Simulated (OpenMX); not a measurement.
# TiRh (Pm-3m) in OpenMX: reference runs

How does TiRh come out in PBE? The cell is run as given and disturbed.

Program: OpenMX 3.8.5. These are calculated values, not measurements. Logs are shortened: lines on timing, memory, paths and dates and some standing lists are left out, and cuts for length are marked.

### 1 The structure

The structure is cubic, space group Pm-3m (No. 221). The conventional cell has a = 3.115 Å, b = 3.115 Å, c = 3.115 Å, α = 90.00°, β = 90.00°, γ = 90.00°. Rh (site symmetry m-3m) has 8 Ti at 2.70 Å as nearest neighbours. Around Ti (site symmetry m-3m) lie 8 Rh at 2.70 Å.

The cell comes from a database or a generator and needn't be the stable form of this composition.

### 2 Single point, PBE

Input file TiRh.dat:

```
System.CurrrentDirectory             ./
System.Name                          TiRh
DATA.PATH                            ./DFT_DATA13
level.of.stdout                      1
level.of.fileout                     0
Species.Number                       2
<Definition.of.Atomic.Species
  Rh  Rh7.0-s3p2d2           Rh_PBE13
  Ti  Ti7.0-s3p2d2           Ti_PBE13
Definition.of.Atomic.Species>

Atoms.Number                         2
Atoms.SpeciesAndCoordinates.Unit     FRAC
<Atoms.SpeciesAndCoordinates
    1  Rh    0.0000000000    0.0000000000    0.0000000000   7.500  7.500
    2  Ti    0.5000000000    0.5000000000    0.5000000000   6.000  6.000
Atoms.SpeciesAndCoordinates>

Atoms.UnitVectors.Unit               Ang
<Atoms.UnitVectors
     3.1152020000    0.0000000000    0.0000000000
     0.0000000000    3.1152020000    0.0000000000
     0.0000000000    0.0000000000    3.1152020000
Atoms.UnitVectors>

scf.XcType                           GGA-PBE
scf.SpinPolarization                 off
scf.ElectronicTemperature            580.226
scf.energycutoff                     400.0
scf.maxIter                          100
scf.EigenvalueSolver                 band
scf.Kgrid                            9 9 9
scf.Mixing.Type                      rmm-diisk
scf.Init.Mixing.Weight               0.05
scf.Min.Mixing.Weight                0.001
scf.Max.Mixing.Weight                0.3
scf.Mixing.History                   25
scf.Mixing.StartPulay                8
scf.criterion                        1.0e-8
scf.stress.tensor                    on
MD.Type                              nomd
```

Potentials or basis: OpenMX 2013 PBE set, Rh7.0-s3p2d2, Ti7.0-s3p2d2, grid cutoff 400 Ry.

Launch:

```sh
$ openmx TiRh.dat -nt 1 > TiRh.std
```

TiRh.out:

```text
Required cutoff energy (Ryd) for 3D-grids = 400.0000
      Used cutoff energy (Ryd) for 3D-grids = 369.0920, 369.0920, 369.0920
  Num. of grids of a-, b-, and c-axes = 36, 36, 36

  Num.Grid1.    36
  Num.Grid2.    36
  Num.Grid3.    36

  Cell_Volume =    204.011733605918 (Bohr^3)
  GridVol     =      0.004372679475 (Bohr^3)
  Cell vectors (bohr) of the grid cell (gtv)
    gtv_a =  0.163524393863,  0.000000000000,  0.000000000000
    gtv_b =  0.000000000000,  0.163524393863,  0.000000000000
    gtv_c =  0.000000000000,  0.000000000000,  0.163524393863
    |gtv_a| =  0.163524393863
    |gtv_b| =  0.163524393863
    |gtv_c| =  0.163524393863

***********************************************************

***********************************************************
                  SCF history at MD= 1
***********************************************************

   SCF=   1  NormRD=  1.000000000000  Uele= -28.110732424208
   SCF=   2  NormRD=  1.153028879508  Uele= -28.230004850782
   SCF=   3  NormRD=  1.074203452855  Uele= -28.269737538543
   SCF=   4  NormRD=  0.697683742067  Uele= -28.554988999836
   SCF=   5  NormRD=  0.443394313571  Uele= -28.837184887003
   SCF=   6  NormRD=  0.412707625081  Uele= -29.019103843578
   SCF=   7  NormRD=  0.708491239142  Uele= -29.027105294585
   SCF=   8  NormRD=  0.209634962281  Uele= -29.054758499617
   SCF=   9  NormRD=  0.094718572167  Uele= -29.100215093681
   SCF=  10  NormRD=  0.018894019890  Uele= -29.096009675025
   SCF=  11  NormRD=  0.001785879786  Uele= -29.103021593237
   SCF=  12  NormRD=  0.000198699136  Uele= -29.102921943338
   SCF=  13  NormRD=  0.000019676463  Uele= -29.102950504228
   SCF=  14  NormRD=  0.000001087363  Uele= -29.102944676998
   SCF=  15  NormRD=  0.000000195351  Uele= -29.102944639526
   SCF=  16  NormRD=  0.000000109104  Uele= -29.102944631244

***********************************************************
        Total energy (Hartree) at MD = 1
***********************************************************

  Uele.        -29.102944631244

  Ukin.         59.525633370883
  UH0.       -2206.977998981919
  UH1.           0.013471028918
  Una.         -65.954325094884
  Unl.           1.195209388355
  Uxc0.        -11.012812085805
  Uxc1.        -11.012812085805
  Ucore.      2090.827017375531
  Uhub.          0.000000000000
  Ucs.           0.000000000000
  Uzs.           0.000000000000
  Uzo.           0.000000000000
  Uef.           0.000000000000
  UvdW           0.000000000000
  Utot.       -143.396617084726
[... 122 lines left out ...]
      2   Ti      5.860720441  5.860720441  11.721440882   0.000000000

 Sum of MulP: up   =    13.50000 down          =    13.50000
              total=    27.00000 ideal(neutral)=    27.00000

  Decomposed Mulliken populations

    1   Rh          Up spin      Down spin     Sum           Diff
            multiple
  s           0    0.390078704  0.390078704   0.780157407   0.000000000
   sum over m      0.390078704  0.390078704   0.780157407   0.000000000
  s           1    0.010407988  0.010407988   0.020815976   0.000000000
   sum over m      0.010407988  0.010407988   0.020815976   0.000000000
  s           2    0.008702804  0.008702804   0.017405608   0.000000000
   sum over m      0.008702804  0.008702804   0.017405608   0.000000000
   sum over m+mul  0.409189496  0.409189496   0.818378992   0.000000000
  px          0    0.997780876  0.997780876   1.995561752   0.000000000
  py          0    0.997780872  0.997780872   1.995561744   0.000000000
  pz          0    0.997780858  0.997780858   1.995561716   0.000000000
   sum over m      2.993342606  2.993342606   5.986685212   0.000000000
  px          1    0.076286276  0.076286276   0.152572553   0.000000000
  py          1    0.076286642  0.076286642   0.152573285   0.000000000
  pz          1    0.076286602  0.076286602   0.152573204   0.000000000
   sum over m      0.228859520  0.228859520   0.457719041   0.000000000
   sum over m+mul  3.222202127  3.222202127   6.444404253   0.000000000
  d3z^2-r^2   0    0.764998795  0.764998795   1.529997591   0.000000000
  dx^2-y^2    0    0.764998778  0.764998778   1.529997555   0.000000000
  dxy         0    0.828081565  0.828081565   1.656163131   0.000000000
  dxz         0    0.828081546  0.828081546   1.656163093   0.000000000
  dyz         0    0.828081556  0.828081556   1.656163112   0.000000000
   sum over m      4.014242241  4.014242241   8.028484482   0.000000000
  d3z^2-r^2   1   -0.006158959 -0.006158959  -0.012317918   0.000000000
  dx^2-y^2    1   -0.006158965 -0.006158965  -0.012317929   0.000000000
  dxy         1    0.001987888  0.001987888   0.003975775   0.000000000
  dxz         1    0.001987902  0.001987902   0.003975805   0.000000000
  dyz         1    0.001987829  0.001987829   0.003975659   0.000000000
   sum over m     -0.006354305 -0.006354305  -0.012708609   0.000000000
   sum over m+mul  4.007887936  4.007887936   8.015775873   0.000000000

    2   Ti          Up spin      Down spin     Sum           Diff
            multiple
  s           0    1.002915978  1.002915978   2.005831956   0.000000000
   sum over m      1.002915978  1.002915978   2.005831956   0.000000000
  s           1    0.297138366  0.297138366   0.594276732   0.000000000
   sum over m      0.297138366  0.297138366   0.594276732   0.000000000
  s           2    0.005921547  0.005921547   0.011843094   0.000000000
   sum over m      0.005921547  0.005921547   0.011843094   0.000000000
   sum over m+mul  1.305975891  1.305975891   2.611951782   0.000000000
  px          0    0.985037021  0.985037021   1.970074042   0.000000000
  py          0    0.985037074  0.985037074   1.970074148   0.000000000
  pz          0    0.985037096  0.985037096   1.970074191   0.000000000
   sum over m      2.955111191  2.955111191   5.910222381   0.000000000
  px          1    0.109161186  0.109161186   0.218322372   0.000000000
  py          1    0.109161419  0.109161419   0.218322838   0.000000000
  pz          1    0.109161408  0.109161408   0.218322815   0.000000000
   sum over m      0.327484012  0.327484012   0.654968024   0.000000000
   sum over m+mul  3.282595203  3.282595203   6.565190406   0.000000000
  d3z^2-r^2   0    0.227552143  0.227552143   0.455104286   0.000000000
  dx^2-y^2    0    0.227552168  0.227552168   0.455104336   0.000000000
  dxy         0    0.290264502  0.290264502   0.580529004   0.000000000
  dxz         0    0.290264472  0.290264472   0.580528944   0.000000000
  dyz         0    0.290265080  0.290265080   0.580530160   0.000000000
   sum over m      1.325898365  1.325898365   2.651796730   0.000000000
  d3z^2-r^2   1   -0.005570266 -0.005570266  -0.011140532   0.000000000
  dx^2-y^2    1   -0.005570247 -0.005570247  -0.011140494   0.000000000
  dxy         1   -0.014202795 -0.014202795  -0.028405589   0.000000000
  dxz         1   -0.014202796 -0.014202796  -0.028405592   0.000000000
  dyz         1   -0.014202914 -0.014202914  -0.028405829   0.000000000
   sum over m     -0.053749018 -0.053749018  -0.107498036   0.000000000
   sum over m+mul  1.272149347  1.272149347   2.544298695   0.000000000

***********************************************************
       xyz-coordinates (Ang) and forces (Hartree/Bohr)
***********************************************************

<coordinates.forces
  2
    1    Rh     0.00000   0.00000   0.00000  -0.000000000109 -0.000000000000  0.000000000000
    2    Ti     1.55760   1.55760   1.55760   0.000000000110  0.000000000000 -0.000000000000
coordinates.forces>

***********************************************************
       Fractional coordinates of the final structure
***********************************************************

     1     Rh     0.00000000000000   0.00000000000000   0.00000000000000
     2     Ti     0.50000000000000   0.50000000000000   0.50000000000000
```

Wall time 97 s (1 thread of Arm Neoverse V2, shared host); peak memory 0.65 GiB.

What came out:

- Free energy: -3902.0500 eV
- Pressure: 1.1 GPa
- Band gap on the k mesh: none (metal or under the smearing width)
- Mulliken charges: Rh -0.28; Ti +0.28 e

Caveat: Mulliken charges move with the basis; the basis of atomic orbitals isn't converged, which shifts pressures, moduli and gaps.

### 3 Single point, PBE (atoms moved at random, drawn with an rms of 0.05 Å)

TiRh.dat: that of step 2 with these lines changed.

```diff
@@ -14,4 +14,4 @@
 <Atoms.SpeciesAndCoordinates
-    1  Rh    0.0000000000    0.0000000000    0.0000000000   7.500  7.500
-    2  Ti    0.5000000000    0.5000000000    0.5000000000   6.000  6.000
+    1  Rh   -0.0093810000    0.0090520000    0.0154530000   7.500  7.500
+    2  Ti    0.5074960000    0.4973840000    0.4860700000   6.000  6.000
 Atoms.SpeciesAndCoordinates>
```

Potentials or basis: OpenMX 2013 PBE set, Rh7.0-s3p2d2, Ti7.0-s3p2d2, grid cutoff 400 Ry.

Launch:

```sh
$ openmx TiRh.dat -nt 1 > TiRh.std
```

TiRh.out:

```text
Required cutoff energy (Ryd) for 3D-grids = 400.0000
      Used cutoff energy (Ryd) for 3D-grids = 369.0920, 369.0920, 369.0920
  Num. of grids of a-, b-, and c-axes = 36, 36, 36

  Num.Grid1.    36
  Num.Grid2.    36
  Num.Grid3.    36

  Cell_Volume =    204.011733605918 (Bohr^3)
  GridVol     =      0.004372679475 (Bohr^3)
  Cell vectors (bohr) of the grid cell (gtv)
    gtv_a =  0.163524393863,  0.000000000000,  0.000000000000
    gtv_b =  0.000000000000,  0.163524393863,  0.000000000000
    gtv_c =  0.000000000000,  0.000000000000,  0.163524393863
    |gtv_a| =  0.163524393863
    |gtv_b| =  0.163524393863
    |gtv_c| =  0.163524393863

***********************************************************

***********************************************************
                  SCF history at MD= 1
***********************************************************

   SCF=   1  NormRD=  1.000000000000  Uele= -28.124312425739
   SCF=   2  NormRD=  1.152017809429  Uele= -28.242354023590
   SCF=   3  NormRD=  1.071831758044  Uele= -28.281630041095
   SCF=   4  NormRD=  0.700591079506  Uele= -28.558646736685
   SCF=   5  NormRD=  0.450263521906  Uele= -28.837094982527
[... 197 lines left out ...]
            multiple
  s           0    1.002808316  1.002808316   2.005616632   0.000000000
   sum over m      1.002808316  1.002808316   2.005616632   0.000000000
  s           1    0.296623239  0.296623239   0.593246478   0.000000000
   sum over m      0.296623239  0.296623239   0.593246478   0.000000000
  s           2    0.005988446  0.005988446   0.011976892   0.000000000
   sum over m      0.005988446  0.005988446   0.011976892   0.000000000
   sum over m+mul  1.305420001  1.305420001   2.610840002   0.000000000
  px          0    0.985299568  0.985299568   1.970599136   0.000000000
  py          0    0.985316414  0.985316414   1.970632827   0.000000000
  pz          0    0.985319079  0.985319079   1.970638158   0.000000000
   sum over m      2.955935061  2.955935061   5.911870122   0.000000000
  px          1    0.108353652  0.108353652   0.216707304   0.000000000
  py          1    0.108088516  0.108088516   0.216177033   0.000000000
  pz          1    0.109333855  0.109333855   0.218667709   0.000000000
   sum over m      0.325776023  0.325776023   0.651552046   0.000000000
   sum over m+mul  3.281711084  3.281711084   6.563422168   0.000000000
  d3z^2-r^2   0    0.226896097  0.226896097   0.453792194   0.000000000
  dx^2-y^2    0    0.226212065  0.226212065   0.452424130   0.000000000
  dxy         0    0.294598639  0.294598639   0.589197278   0.000000000
  dxz         0    0.290202963  0.290202963   0.580405925   0.000000000
  dyz         0    0.291058029  0.291058029   0.582116058   0.000000000
   sum over m      1.328967792  1.328967792   2.657935585   0.000000000
  d3z^2-r^2   1   -0.005671074 -0.005671074  -0.011342148   0.000000000
  dx^2-y^2    1   -0.005572797 -0.005572797  -0.011145594   0.000000000
  dxy         1   -0.014034662 -0.014034662  -0.028069323   0.000000000
  dxz         1   -0.013710825 -0.013710825  -0.027421649   0.000000000
  dyz         1   -0.013776564 -0.013776564  -0.027553127   0.000000000
   sum over m     -0.052765921 -0.052765921  -0.105531841   0.000000000
   sum over m+mul  1.276201872  1.276201872   2.552403744   0.000000000

***********************************************************
       xyz-coordinates (Ang) and forces (Hartree/Bohr)
***********************************************************

<coordinates.forces
  2
    1    Rh     3.08598   0.02820   0.04814   0.004813278130 -0.003341118163 -0.008184650736
    2    Ti     1.58095   1.54945   1.51421  -0.004825930041  0.003398335204  0.008213597410
coordinates.forces>

***********************************************************
       Fractional coordinates of the final structure
***********************************************************

     1     Rh     0.99061900000000   0.00905200000000   0.01545300000000
     2     Ti     0.50749600000000   0.49738400000000   0.48607000000000
```

It took 1.7 min on 1 thread of Arm Neoverse V2, shared host; peak memory 0.65 GiB.

What came out:

* Free energy: -3902.0209 eV
* Pressure: 1.7 GPa
* Largest force: 0.520 eV/Å
* Band gap on the k mesh: none (metal or under the smearing width)
* Mulliken charges: Rh -0.27; Ti +0.27 e

Forces on the atoms (eV/Å):
```
Rh   0.248 -0.172 -0.421
Ti  -0.248  0.175  0.422
```

Levels at points of the mesh, in eV from the Fermi level:
```
           k point  band 9  band 10  band 11  band 12  band 13  band 14  band 15  band 16  band 17  band 18
(0.00, 0.00, 0.00)   -5.19    -5.16    -2.42    -2.36    -2.36     0.68     0.73     2.29     2.29     2.36
```

Caveat: Mulliken charges move with the basis; the basis of atomic orbitals isn't converged, which shifts pressures, moduli and gaps.
